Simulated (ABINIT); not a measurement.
A run of ABINIT 10.8.3 (patched build) is set up as follows.

File run.abi:

```
# Datasets
ndtset 2

# Pseudopotentials
pp_dirpath "./"
pseudos "Bi.upf, O.upf"

# Structure
acell 3*1.0
rprim
     3.7792605227     2.1819570802     5.9003460906
    -3.7792605227     2.1819570802     5.9003460906
     0.0000000000    -4.3639141604     5.9003460906
ntypat 2
znucl 83 8
natom 2
typat 1 2
xred
   0.0072720000   0.0072720000   0.0072720000
   0.2677280000   0.2677280000   0.2677280000

# Plane-wave basis
ecut 42.0

# k points
ngkpt 6 6 6
nshiftk 1
shiftk 0.0 0.0 0.0

# Exchange and correlation
ixc 7

# Bands and occupations
nband 23
occopt 3
tsmear 0.00183747

# SCF cycle
nstep 80

# Output
prteig 0
prtebands 0
prtwf 0
prtden 0
prtpot 0

# Dataset 1: ground state
kptopt1 1
tolvrs1 1.0e-15
prtwf1 1
tolwfr1 1.0e-14
nbdbuf1 4
nline1 6

# Dataset 2: response at q = 0 to atomic displacements
rfphon2 1
rfatpol2 1 2
rfdir2 1 1 1
getwfk2 1
kptopt2 2
nqpt2 1
qpt2 0.0 0.0 0.0
tolvrs2 1.0e-8
```

File mrgddb.in:

```
merged_DDB
BiO
2
runo_DS1_DDB
runo_DS2_DDB
```

Contents of anaddb.abi:

```
ddb_filepath "merged_DDB"
output_file "anaddb.abo"
outdata_prefix "ana"
asr 2
chneut 0
dipdip 0
dieflag 0
enunit 0
eivec 1
nph1l 1
qph1l 0.0 0.0 0.0 1.0
```

Potentials or basis: PseudoDojo NC SR LDA v0.4 stringent.

The run is started by

```sh
$ mpirun --bind-to none -np 4 abinit run.abi > log 2>&1
$ mrgddb < mrgddb.in > mrgddb.log 2>&1
$ anaddb anaddb.abi > anaddb.log 2>&1
```

Question: Predict the highest phonon frequency at Γ.

Answer: 148 cm⁻¹.

Question: Estimate the largest force.

Answer: 0.080 eV/Å.

Question: What does it give for the pressure?

Answer: -5.3 GPa.

Phonon frequencies in cm⁻¹ (negative: imaginary):
```tsv
q point	frequencies
(0.000, 0.000, 0.000)	0 0 0 145 145 148
```

Caveat: the atoms weren't relaxed first, which shifts response properties; the mesh is coarse for a metal's response; the cell is more than 3 GPa from zero pressure, which shifts response properties; an odd number of electrons without spin polarisation forces a metal; a magnetic or distorted state may lie lower.

The LDA phonon run behind this took 2.2 min of wall time on 4 MPI ranks of Intel Xeon 6975P-C (Granite Rapids). The host was shared, so the time is rough.
